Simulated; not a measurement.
# ZrMo2O8: ¹⁷O NMR of the central transition

Cell: an entry of the Crystallography Open Database (COD).

Space group C2/c (No. 15); a = 11.4330, b = 7.9350, c = 7.4600 Å, β = 122.32°.

| site | Wyckoff | site symmetry | x | y | z |
| --- | --- | --- | --- | --- | --- |
| Zr | 4e | 2 | 0.5000 | 0.4822 | 0.7500 |
| Mo | 8f | 1 | 0.7149 | 0.7793 | 0.7577 |
| O7 | 8f | 1 | 0.6293 | 0.9625 | 0.6677 |
| O11 | 8f | 1 | 0.6531 | 0.6635 | 0.9378 |
| O15 | 8f | 1 | 0.3501 | 0.3003 | 0.7119 |
| O19 | 8f | 1 | 0.5921 | 0.6148 | 0.5772 |

One atom of each set is listed; the run and its k-mesh use a cell of 22 atoms with edges of 6.96, 6.96, 7.46 Å.

All values are calculated (DFT, PBE, plane waves and PAW, scalar-relativistic, 420 eV cutoff, Γ-centred 4×4×4 k-points, Fermi–Dirac smearing 0.02 eV), not measured.

¹⁷O has I = 5/2 and Q = -25.58 mb (Pyykkö 2018); at 16.4 T its Larmor frequency is ν₀ = 94.7 MHz. Only the quadrupole interaction is simulated: positions count from each site's isotropic chemical shift, and J coupling is left out, as are shift anisotropy and dipolar coupling, which fast spinning averages.

Problem. Give C_Q, η, the quadrupolar product P_Q = |C_Q|(1 + η²/3)^½, the second-order isotropic shift and the breadth of the pattern (fast magic-angle spinning) for each O site.

Solution. 

```tsv
site	first shell	C_Q (MHz)	η	P_Q (MHz)	δ_QIS (ppm)	breadth (kHz)
O7	1 Mo at 1.68 Å	-1.22	0.40	1.25	-1.05	0.230
O11	2 Mo at 1.99–2.04 Å, 1 Zr at 2.12 Å	2.10	0.87	2.35	-3.69	0.784
O15	1 Mo at 1.76 Å, 1 Zr at 2.14 Å, angle 140°	2.61	0.22	2.63	-4.62	0.990
O19	1 Mo at 1.86 Å, 2 Zr at 2.22–2.31 Å	2.66	0.98	3.06	-6.26	1.30
```

δ_QIS = −(ν_Q²/30ν₀²)[I(I+1) − 3/4](1 + η²/3) × 10⁶ ppm with ν_Q = 3|C_Q|/[2I(2I−1)]; it falls as 1/B₀² in ppm, and the breadth as 1/B₀ in kHz.

At this cell the PBE pressure is 6 GPa, so with PBE the cell would grow if it were relaxed. The largest force is 0.8 eV/Å, so the atoms aren't at the calculated equilibrium and relaxing them would move these values. Without spin–orbit coupling (the program notes it for Mo and Zr) the gradients can shift by some per cent, and by up to a factor of two, as the program warns.

The run took 2.3 min of wall time (2.4 min of CPU time) and 0.91 GiB at its peak, on 1 thread of Arm Neoverse N1 (aarch64; 8 cores open to the job, memory cap 3.0 GiB, no GPU), a shared host with a load of 0.5 a core.
